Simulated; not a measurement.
This session for a projected density of states of HgS, space group Fm-3m with the program's Python interface holds a mistake.

Run as a notebook:

**Cell 1**
```python
from dataclasses import dataclass
import warnings

import dft as az
import numpy as np
```

**Cell 2**
```python
@dataclass
class Options:
    extra_bands: int = 6
    kmesh: tuple[int, ...] = (3, 3, 3)
    smearing: str = 'fixed'
    functional: str = 'pbesol'
```

**Cell 3**
```python
opts = Options()
```

**Cell 4**
```python
warnings.simplefilter('ignore', az.DeckWarning)
```

**Cell 5**
```python
structure = (
    az.Lattice.fcc(5.58153)
    .space_group(225)
    .atom('Hg', (0.0, 0.0, 0.0))
    .atom('S', (0.5, 0.0, 0.0))
    .primitive()
)
```

**Cell 6**
```python
setup = (
    structure.calculation()
    .eigensolver('davidson')
    .initial_density(normalization='cell')
    .scf(extra_bands=opts.extra_bands)
    .kpoints(*opts.kmesh)
    .mixing('anderson', preconditioner='kerker_dos')
    .occupations(opts.smearing)
    .functional(opts.functional)
    .density_of_states(projected=True, energy_step=0.1)
)
def show(event):
    row = event['data']
    if event['event'] == 'scf_iter' and row.get('harris_foulkes_ev') is not None:
        print(f'  iteration {row["iter"]:3d}  Harris-Foulkes {row["harris_foulkes_ev"]:.5f} eV  residual {row["dr2_ev"]:.2e}')
```

**Cell 7**
```python
outcome = setup.session().plan().execute(on_event=show)
data = outcome.report
```
Output:
```text
  iteration   1  Harris-Foulkes -14552.61900 eV  residual 4.29e-01
RunWarning: iter 1: σ=0 fill of 13 bands saw a band overlap (occupied 9.7515 eV > unoccupied 9.1851 eV) — on an unconverged iterate often a transient of an unconverged empty band; one that stands at [...]
  iteration   2  Harris-Foulkes -14552.56522 eV  residual 1.55e-01
  iteration   3  Harris-Foulkes -14552.52451 eV  residual 5.62e-03
  iteration   4  Harris-Foulkes -14552.52528 eV  residual 6.33e-04
  iteration   5  Harris-Foulkes -14552.52545 eV  residual 3.84e-05
  iteration   6  Harris-Foulkes -14552.52547 eV  residual 5.22e-06
  iteration   7  Harris-Foulkes -14552.52547 eV  residual 2.92e-07
  iteration   8  Harris-Foulkes -14552.52547 eV  residual 6.23e-08
RunWarning: the bands overlap at the fill by count (13 filled at each k-point of a channel): the highest filled level, 10.097445 eV at k-index 1, stands 0.8649 eV over the lowest empty one, 9.232590 [...]
```

**Cell 8**
```python
data['converged'], data['free_energy_ev']
```
Output:
```text
(True, -14552.525474888562)
```

**Cell 9**
```python
{key: value for key, value in data.items() if isinstance(value, (int, float)) and 'ev' in key}
```
Output:
```text
{'gap_by_band_count_ev': -0.8648546165317477,
 'fermi_energy_ev': 10.097444879352189,
 'harris_foulkes_ev': -14552.525474904407,
 'free_energy_ev': -14552.525474888562,
 'internal_energy_ev': -14552.525474888562,
 'lagrangian_ev': -14552.525474888562,
 'energy_sigma0_ev': -14552.525474888562,
 'lagrangian_sigma0_ev': -14552.525474888562,
 'entropy_ts_ev': 0.0,
 'loop_fermi_energy_ev': 10.097444879352212,
 'occupations_fermi_energy_ev': 10.097444879352189}
```

**Cell 10**
```python
data['n_electrons']
```
Output:
```text
26.0
```

**Cell 11**
```python
dos = outcome.density_of_states()
energy = np.asarray(dos.energies_ev) - dos.fermi_ev
curves = {}
for site in outcome.projected_density_of_states().sites:
    for shell in site.shells:
        weight = sum(np.sum(curve.g_bin_mean_per_ev, axis=0) for curve in shell.curves)
        name = f'{site.species} {shell.label}'
        curves[name] = curves.get(name, 0) + weight
```

**Cell 12**
```python
step = energy[1] - energy[0]
windows = [(-8, -4), (-4, 0), (0, 6)]
print('states by shell in windows of E - E_F (eV):', windows)
for name, g in curves.items():
    print(f'{name:8s}', ' '.join(f'{step * g[(energy >= a) & (energy < b)].sum():8.3f}' for a, b in windows))
filled = (energy < 0) & (energy > -8)
for name, g in curves.items():
    if g[filled].sum() * step > 0.5:
        print(f'centre of {name}: {np.average(energy[filled], weights=g[filled]):.2f} eV')
```
Output:
```text
states by shell in windows of E - E_F (eV): [(-8, -4), (-4, 0), (0, 6)]
Hg 5S       0.002    0.000    0.004
Hg 6S       0.606    0.244    0.901
Hg 5P       0.002    0.006    0.001
Hg 5D       9.390    0.450    0.031
S 3S        0.145    0.082    0.052
S 3P        1.120    3.802    0.813
centre of Hg 6S: -4.31 eV
centre of Hg 5D: -5.98 eV
centre of S 3P: -2.39 eV
```

The session ran to its end, but the result can't be trusted. Why?

The fault: fixed occupations, though the bands overlap at this level of theory. Mended:

```diff
--- before
+++ after
@@
     kmesh: tuple[int, ...] = (3, 3, 3)
-    smearing: str = 'fixed'
+    smearing: str = 'fermi_dirac'
+    sigma: float = 0.05
     functional: str = 'pbesol'
@@
     .mixing('anderson', preconditioner='kerker_dos')
-    .occupations(opts.smearing)
+    .occupations(opts.smearing, width=opts.sigma)
     .functional(opts.functional)
```

Run as a notebook:

(earlier cells as before)

**Cell 2**
```python
@dataclass
class Options:
    extra_bands: int = 6
    kmesh: tuple[int, ...] = (3, 3, 3)
    smearing: str = 'fermi_dirac'
    sigma: float = 0.05
    functional: str = 'pbesol'
```

**Cell 3**
```python
opts = Options()
```

**Cell 4**
```python
warnings.simplefilter('ignore', az.DeckWarning)
```

**Cell 5**
```python
structure = (
    az.Lattice.fcc(5.58153)
    .space_group(225)
    .atom('Hg', (0.0, 0.0, 0.0))
    .atom('S', (0.5, 0.0, 0.0))
    .primitive()
)
```

**Cell 6**
```python
setup = (
    structure.calculation()
    .eigensolver('davidson')
    .initial_density(normalization='cell')
    .scf(extra_bands=opts.extra_bands)
    .kpoints(*opts.kmesh)
    .mixing('anderson', preconditioner='kerker_dos')
    .occupations(opts.smearing, width=opts.sigma)
    .functional(opts.functional)
    .density_of_states(projected=True, energy_step=0.1)
)
def show(event):
    row = event['data']
    if event['event'] == 'scf_iter' and row.get('harris_foulkes_ev') is not None:
        print(f'  iteration {row["iter"]:3d}  Harris-Foulkes {row["harris_foulkes_ev"]:.5f} eV  residual {row["dr2_ev"]:.2e}')
```

**Cell 7**
```python
outcome = setup.session().plan().execute(on_event=show)
data = outcome.report
```
Output:
```text
  iteration   1  Harris-Foulkes -14552.67262 eV  residual 3.59e-01
  iteration   2  Harris-Foulkes -14552.63324 eV  residual 1.21e-01
  iteration   3  Harris-Foulkes -14552.60273 eV  residual 4.52e-03
  iteration   4  Harris-Foulkes -14552.60334 eV  residual 5.52e-04
  iteration   5  Harris-Foulkes -14552.60326 eV  residual 1.17e-04
  iteration   6  Harris-Foulkes -14552.60328 eV  residual 4.86e-06
  iteration   7  Harris-Foulkes -14552.60329 eV  residual 5.68e-07
  iteration   8  Harris-Foulkes -14552.60329 eV  residual 1.29e-07
  iteration   9  Harris-Foulkes -14552.60329 eV  residual 6.25e-08
```

**Cell 8**
```python
data['converged'], data['free_energy_ev']
```
Output:
```text
(True, -14552.603286224283)
```

**Cell 9**
```python
{key: value for key, value in data.items() if isinstance(value, (int, float)) and 'ev' in key}
```
Output:
```text
{'gap_by_band_count_ev': -0.8326769832264809,
 'fermi_energy_ev': 10.176553055908428,
 'harris_foulkes_ev': -14552.603286270514,
 'free_energy_ev': -14552.603286224283,
 'internal_energy_ev': -14552.584394398456,
 'lagrangian_ev': -14552.603286224283,
 'energy_sigma0_ev': -14552.593840311369,
 'lagrangian_sigma0_ev': -14552.593840311369,
 'lagrangian_above_aufbau_ev': -0.01464906302312458,
 'entropy_ts_ev': 0.01889182582675175,
 'loop_fermi_energy_ev': 10.176553055908428,
 'occupations_fermi_energy_ev': 10.176553055908432}
```

**Cell 10**
```python
data['n_electrons']
```
Output:
```text
26.0
```

**Cell 11**
```python
dos = outcome.density_of_states()
energy = np.asarray(dos.energies_ev) - dos.fermi_ev
curves = {}
for site in outcome.projected_density_of_states().sites:
    for shell in site.shells:
        weight = sum(np.sum(curve.g_bin_mean_per_ev, axis=0) for curve in shell.curves)
        name = f'{site.species} {shell.label}'
        curves[name] = curves.get(name, 0) + weight
```

**Cell 12**
```python
step = energy[1] - energy[0]
windows = [(-8, -4), (-4, 0), (0, 6)]
print('states by shell in windows of E - E_F (eV):', windows)
for name, g in curves.items():
    print(f'{name:8s}', ' '.join(f'{step * g[(energy >= a) & (energy < b)].sum():8.3f}' for a, b in windows))
filled = (energy < 0) & (energy > -8)
for name, g in curves.items():
    if g[filled].sum() * step > 0.5:
        print(f'centre of {name}: {np.average(energy[filled], weights=g[filled]):.2f} eV')
```
Output:
```text
states by shell in windows of E - E_F (eV): [(-8, -4), (-4, 0), (0, 6)]
Hg 5S       0.002    0.000    0.004
Hg 6S       0.619    0.224    0.915
Hg 5P       0.002    0.006    0.001
Hg 5D       9.390    0.452    0.031
S 3S        0.146    0.076    0.053
S 3P        1.153    3.784    0.809
centre of Hg 6S: -4.41 eV
centre of Hg 5D: -6.03 eV
centre of S 3P: -2.51 eV
```

Notes:
- These settings explore the input space; cutoff and mesh may be short of convergence.
- For a metal this mesh is far too coarse, so the numbers only illustrate the procedure.
- An absolute Fermi energy rests on an arbitrary zero of the periodic potential and has no direct meaning.
- A gap by band count of zero or less means overlapping bands, a metal.
- This cell is a computed structure, which may not be the phase found in nature.
- Gaps and levels are Kohn-Sham values on a finite set of k-points, without spin-orbit coupling.
- Curves are summed over the cell's atoms. Only shells that the potentials hold have channels, so projections don't add up to the total, least of all where a shell is missing (p of most metals); heights and places of peaks move with the mesh.
- The density of states is complete only as far up as bands were computed.
- A band centre counts only the states inside the window taken.
- Hardware and time: 0.9 s on 1 thread of Arm Neoverse V2, on a shared host, peak memory 0.31 GiB.

(Lines on the test bed's own set-up are left out of the output.)
